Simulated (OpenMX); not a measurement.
# BiO (R3m) in OpenMX: single point with PBE+D4

Aim: the single point of BiO with PBE+D4.

Everything below comes from runs of OpenMX 3.8.5. Logs are shortened: lines on timing, memory, paths and dates and some standing lists are left out, and cuts for length are marked.

## (1) The structure

The structure is trigonal, space group R3m (No. 160). Conventional cell: a = 4.000 Å, b = 4.000 Å, c = 9.367 Å, α = 90.00°, β = 90.00°, γ = 120.00°. Bi (site symmetry 3m) is surrounded by 4 O at 2.41 to 2.44 Å. O (site symmetry 3m) is surrounded by 4 Bi at 2.41 to 2.44 Å.

The cell comes from a database or a generator and needn't be the stable form of this composition.

## (2) Single point, PBE+D4

run.py

```python
from ase.io import read
from ase.calculators.openmx import OpenMX
from ase.calculators.mixing import SumCalculator
from dftd4.ase import DFTD4

atoms = read('POSCAR')

def calculator():
    omx = OpenMX(
        label='BiO',
        command='openmx',
        nohup=True,
        xc='GGA-PBE',
        kpts=(7, 7, 7),
        system_currentdirectory='./',
        data_path='./DFT_DATA13',
        level_of_fileout=0,
        definition_of_atomic_species=[['Bi', 'Bi8.0-s3p2d2f1', 'Bi_PBE13'], ['O', 'O6.0-s2p2d1', 'O_PBE13']],
        atoms_speciesandcoordinates_unit='Ang',
        atoms_speciesandcoordinates=[['1', 'Bi', '0', '0', '0', 7.5, 7.5], ['2', 'O', '0', '0', '0', 3.0, 3.0]],
        scf_spinpolarization='off',
        scf_electronictemperature=580.226,
        scf_energycutoff=500.0,
        scf_maxiter=100,
        scf_eigenvaluesolver='band',
        scf_mixing_type='rmm-diisk',
        scf_init_mixing_weight=0.05,
        scf_min_mixing_weight=0.001,
        scf_max_mixing_weight=0.3,
        scf_mixing_history=25,
        scf_mixing_startpulay=8,
        scf_criterion=1e-08,
    )
    return SumCalculator([omx, DFTD4(method='pbe')])

atoms.calc = calculator()
print('stress_eV_A3', atoms.get_stress().round(8).tolist())
print('forces_eV_A', atoms.get_forces().round(6).tolist())
print('energy_eV', round(atoms.get_potential_energy(), 6))
print('dispersion_eV', round(atoms.calc.mixer.calcs[1].get_potential_energy(atoms), 6))
```

POSCAR

```
BiO
1.0
    1.9998985427      1.1546419620      3.1223286876
   -1.9998985427      1.1546419620      3.1223286876
    0.0000000000     -2.3092839240      3.1223286876
Bi O
1 1
Direct
    0.0072720000      0.0072720000      0.0072720000
    0.2677280000      0.2677280000      0.2677280000
```

Potentials or basis: OpenMX 2013 PBE set, Bi8.0-s3p2d2f1, O6.0-s2p2d1, grid cutoff 500 Ry.

On the command line:

```
$ python run.py > run.log
```

Log:

```text
Required cutoff energy (Ryd) for 3D-grids = 500.0000
      Used cutoff energy (Ryd) for 3D-grids = 530.2200, 530.2200, 530.2200
  Num. of grids of a-, b-, and c-axes = 45, 45, 45

  Num.Grid1.    45
  Num.Grid2.    45
  Num.Grid3.    45

  Cell_Volume =    291.931983153993 (Bohr^3)
  GridVol     =      0.003203643162 (Bohr^3)
  Cell vectors (bohr) of the grid cell (gtv)
    gtv_a =  0.083983561126,  0.048487931624,  0.131118792574
    gtv_b = -0.083983561126,  0.048487931624,  0.131118792574
    gtv_c =  0.000000000000, -0.096975863249,  0.131118792574
    |gtv_a| =  0.163084198556
    |gtv_b| =  0.163084198556
    |gtv_c| =  0.163084198557

***********************************************************

***********************************************************
                  SCF history at MD= 1
***********************************************************

   SCF=   1  NormRD=  1.000000000000  Uele= -14.990206993693
   SCF=   2  NormRD=  2.561730109949  Uele= -14.899024606212
   SCF=   3  NormRD=  2.498530820011  Uele= -14.890144069196
   SCF=   4  NormRD=  1.184570516880  Uele= -14.722134009165
   SCF=   5  NormRD=  0.519016412189  Uele= -14.644583171233
   SCF=   6  NormRD=  0.442107745026  Uele= -14.647964332013
   SCF=   7  NormRD=  0.307036379893  Uele= -14.686298140724
   SCF=   8  NormRD=  0.202995939251  Uele= -14.711315975258
   SCF=   9  NormRD=  0.031739928925  Uele= -14.743575515460
   SCF=  10  NormRD=  0.015558793572  Uele= -14.745145665353
   SCF=  11  NormRD=  0.001071799348  Uele= -14.741660355506
   SCF=  12  NormRD=  0.000058444951  Uele= -14.741865072426
   SCF=  13  NormRD=  0.000023034396  Uele= -14.741852877599
   SCF=  14  NormRD=  0.000002443317  Uele= -14.741855664558
   SCF=  15  NormRD=  0.000000720535  Uele= -14.741856269821
   SCF=  16  NormRD=  0.000000046261  Uele= -14.741856410672
   SCF=  17  NormRD=  0.000000005067  Uele= -14.741856406825

***********************************************************
        Total energy (Hartree) at MD = 1
***********************************************************

  Uele.        -14.741856406825

  Ukin.         50.871387340472
  UH0.       -1061.182967403588
  UH1.           0.028140721348
  Una.         -46.684814614272
  Unl.          -2.561350006548
  Uxc0.         -9.545883851389
  Uxc1.         -9.545883851389
  Ucore.       986.450199330378
  Uhub.          0.000000000000
  Ucs.           0.000000000000
  Uzs.           0.000000000000
  Uzo.           0.000000000000
  Uef.           0.000000000000
  UvdW           0.000000000000
  Utot.        -92.171172334989

  Note:
[... 19 lines left out ...]
  (see also PRB 72, 045121(2005) for the energy contributions)

  Chemical potential (Hartree)      -0.135310642127

***********************************************************
           Eigenvalues (Hartree) of SCF KS-eq.
***********************************************************

   Chemical Potential (Hatree) =  -0.13531064212667
   Number of States            =  21.00000000000007
   Eigenvalues
              Up-spin           Down-spin

   kloop=0
   k1=  -0.42857 k2=  -0.42857 k3=  -0.42857

    1   -1.00347054348688  -1.00347054348688
    2   -1.00020069143609  -1.00020069143609
    3   -1.00020067492198  -1.00020067492198
    4   -0.99784737174776  -0.99784737174776
    5   -0.99784736485516  -0.99784736485516
    6   -0.83058421962897  -0.83058421962897
[... 9 lines left out ...]
   16    0.22857216357500   0.22857216357500
   17    0.26914590265759   0.26914590265759
   [... 22 higher levels ...]

   kloop=1
   k1=  -0.42857 k2=  -0.42857 k3=  -0.28571

    1   -1.00346225147981  -1.00346225147981
    2   -1.00003215493128  -1.00003215493128
    3   -0.99982420245453  -0.99982420245453
    4   -0.99843346168265  -0.99843346168265
    5   -0.99779841636987  -0.99779841636987
    6   -0.83084873690791  -0.83084873690791
[... 9 lines left out ...]
   16    0.26130580044655   0.26130580044655
   17    0.30455100815702   0.30455100815702
   [... 22 higher levels ...]

   [... 169 further k-points ...]

   kloop=171
   k1=   0.00000 k2=  -0.00000 k3=   0.00000

    1   -1.00043515447993  -1.00043515447993
    2   -1.00043512641728  -1.00043512641728
    3   -1.00003119431954  -1.00003119431954
    4   -0.99897412696975  -0.99897412696975
    5   -0.99897408674249  -0.99897408674249
    6   -0.85636322195669  -0.85636322195669
[... 9 lines left out ...]
   16    0.24330072103296   0.24330072103296
   17    0.26086558750993   0.26086558750993
   [... 22 higher levels ...]

***********************************************************
                   Mulliken populations
***********************************************************

  Total spin moment (muB)   0.000000000

                    Up spin      Down spin     Sum           Diff
      1   Bi      7.326274603  7.326274603  14.652549206   0.000000000
      2    O      3.173725397  3.173725397   6.347450794   0.000000000

 Sum of MulP: up   =    10.50000 down          =    10.50000
              total=    21.00000 ideal(neutral)=    21.00000

  Decomposed Mulliken populations

    1   Bi          Up spin      Down spin     Sum           Diff
            multiple
  s           0    0.966271522  0.966271522   1.932543044   0.000000000
   sum over m      0.966271522  0.966271522   1.932543044   0.000000000
  s           1    0.060944328  0.060944328   0.121888656   0.000000000
   sum over m      0.060944328  0.060944328   0.121888656   0.000000000
  s           2   -0.000384668 -0.000384668  -0.000769337   0.000000000
   sum over m     -0.000384668 -0.000384668  -0.000769337   0.000000000
   sum over m+mul  1.026831182  1.026831182   2.053662363   0.000000000
  px          0    0.304807814  0.304807814   0.609615627   0.000000000
  py          0    0.304808079  0.304808079   0.609616157   0.000000000
  pz          0    0.326589951  0.326589951   0.653179902   0.000000000
   sum over m      0.936205843  0.936205843   1.872411687   0.000000000
  px          1    0.000314212  0.000314212   0.000628425   0.000000000
  py          1    0.000314228  0.000314228   0.000628457   0.000000000
  pz          1   -0.001606171 -0.001606171  -0.003212342   0.000000000
   sum over m     -0.000977730 -0.000977730  -0.001955460   0.000000000
   sum over m+mul  0.935228113  0.935228113   1.870456226   0.000000000
  d3z^2-r^2   0    0.999020538  0.999020538   1.998041076   0.000000000
  dx^2-y^2    0    0.999257158  0.999257158   1.998514315   0.000000000
  dxy         0    0.999257164  0.999257164   1.998514329   0.000000000
  dxz         0    0.999405455  0.999405455   1.998810909   0.000000000
  dyz         0    0.999405455  0.999405455   1.998810910   0.000000000
   sum over m      4.996345769  4.996345769   9.992691538   0.000000000
  d3z^2-r^2   1    0.057114312  0.057114312   0.114228625   0.000000000
  dx^2-y^2    1    0.049223900  0.049223900   0.098447799   0.000000000
  dxy         1    0.049223265  0.049223265   0.098446531   0.000000000
  dxz         1    0.038439426  0.038439426   0.076878851   0.000000000
  dyz         1    0.038439454  0.038439454   0.076878909   0.000000000
   sum over m      0.232440357  0.232440357   0.464880715   0.000000000
   sum over m+mul  5.228786127  5.228786127  10.457572253   0.000000000
  f5z^2-3r^2  0    0.019290786  0.019290786   0.038581572   0.000000000
  f5xz^2-xr^2 0    0.022963144  0.022963144   0.045926288   0.000000000
  f5yz^2-yr^2 0    0.022963089  0.022963089   0.045926178   0.000000000
  fzx^2-zy^2  0    0.012107623  0.012107623   0.024215246   0.000000000
  fxyz        0    0.012107692  0.012107692   0.024215384   0.000000000
  fx^3-3*xy^2 0    0.028052588  0.028052588   0.056105177   0.000000000
  f3yx^2-y^3  0    0.017944259  0.017944259   0.035888518   0.000000000
   sum over m      0.135429182  0.135429182   0.270858364   0.000000000
   sum over m+mul  0.135429182  0.135429182   0.270858364   0.000000000

    2    O          Up spin      Down spin     Sum           Diff
            multiple
  s           0    0.921150153  0.921150153   1.842300306   0.000000000
   sum over m      0.921150153  0.921150153   1.842300306   0.000000000
  s           1   -0.008671489 -0.008671489  -0.017342977   0.000000000
   sum over m     -0.008671489 -0.008671489  -0.017342977   0.000000000
   sum over m+mul  0.912478664  0.912478664   1.824957329   0.000000000
  px          0    0.752660172  0.752660172   1.505320345   0.000000000
  py          0    0.752660131  0.752660131   1.505320262   0.000000000
  pz          0    0.756675745  0.756675745   1.513351490   0.000000000
   sum over m      2.261996048  2.261996048   4.523992097   0.000000000
  px          1    0.000614748  0.000614748   0.001229496   0.000000000
  py          1    0.000614703  0.000614703   0.001229405   0.000000000
  pz          1    0.000018643  0.000018643   0.000037285   0.000000000
   sum over m      0.001248093  0.001248093   0.002496187   0.000000000
   sum over m+mul  2.263244142  2.263244142   4.526488284   0.000000000
  d3z^2-r^2   0   -0.000187265 -0.000187265  -0.000374530   0.000000000
  dx^2-y^2    0   -0.000356358 -0.000356358  -0.000712716   0.000000000
  dxy         0   -0.000356359 -0.000356359  -0.000712718   0.000000000
  dxz         0   -0.000548714 -0.000548714  -0.001097429   0.000000000
  dyz         0   -0.000548713 -0.000548713  -0.001097427   0.000000000
   sum over m     -0.001997409 -0.001997409  -0.003994819   0.000000000
   sum over m+mul -0.001997409 -0.001997409  -0.003994819   0.000000000

***********************************************************
       xyz-coordinates (Ang) and forces (Hartree/Bohr)
***********************************************************

<coordinates.forces
  2
    1    Bi    -0.00000   0.00000   0.06812  -0.000000041106  0.000050637794 -0.000576517990
    2     O     0.00000  -0.00000   2.50780   0.000000041320 -0.000050636754  0.000526043940
coordinates.forces>

***********************************************************
       Fractional coordinates of the final structure
***********************************************************

     1     Bi     0.00727200000000   0.00727200000000   0.00727200000000
     2      O     0.26772800000000   0.26772800000000   0.26772800000000
```

Run time: 1.8 min. Hardware: 1 thread of Arm Neoverse V2, shared host; peak memory 1.2 GiB.

What came out:

* Free energy: -2508.7479 eV
* Pressure: 1.0 GPa
* Largest force: 0.034 eV/Å
* Band gap on the k mesh: none (metal or under the smearing width)
* Mulliken charges: Bi +0.35; O -0.35 e
* Dispersion energy per atom: -0.314 eV

Forces on the atoms (eV/Å):
```
Bi   0.000  0.003 -0.034
O    0.000 -0.003  0.032
```

Levels at points of the mesh, in eV from the Fermi level:
```
           k point  band 8  band 9  band 10  band 11  band 12  band 13
(0.00, 0.00, 0.00)   -4.33   -4.33    -4.07     2.03     2.03     2.32
```

Caveat: Mulliken charges move with the basis; spin-orbit coupling is left out, which moves the levels of the heavy elements; the basis of atomic orbitals isn't converged, which shifts pressures, moduli and gaps; an odd number of electrons without spin polarisation forces a metal; a magnetic or distorted state may lie lower; pairwise dispersion overbinds metals, which lowers pressure and volume.
